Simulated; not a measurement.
# LiPb: a sweep of one setting

```
CELL_PARAMETERS angstrom
3.52626 0.00000 0.00000
0.00000 3.52626 0.00000
0.00000 0.00000 3.52626
ATOMIC_POSITIONS crystal
Li 0.00000 0.00000 0.00000
Pb 0.50000 0.50000 0.50000
```

Atom numbers follow the list: Li1, Pb2.

The cell is the one relaxed in the Materials Project (mp-2314), not relaxed further here; entries there can be hypothetical.

No spin–orbit coupling, which matters for the heavy atoms here.

All numbers below come from DFT, r2SCAN, all-electron LAPW, scalar-relativistic.

The runs use a Γ-centred 12×12×12 k mesh, Fermi–Dirac smearing of 0.05 eV, basis error target 0.25 meV/atom, no spin polarisation. One setting is then changed at a time.

```csv
LAPW cutoff (eV),free energy less the base's (meV/atom),P (GPa)
177 (base),0.0,0.59
120,0.7,0.60
180,0.0,0.59
320,0.0,0.59
400,-0.1,0.59
```

Cost: 5 timed runs behind this (inputs of 2 atoms) took 7.6 to 27 s of wall time each (median 18 s), on one thread of Arm Neoverse V2 (where recorded). Some hosts were shared with other jobs. The program was a development build.
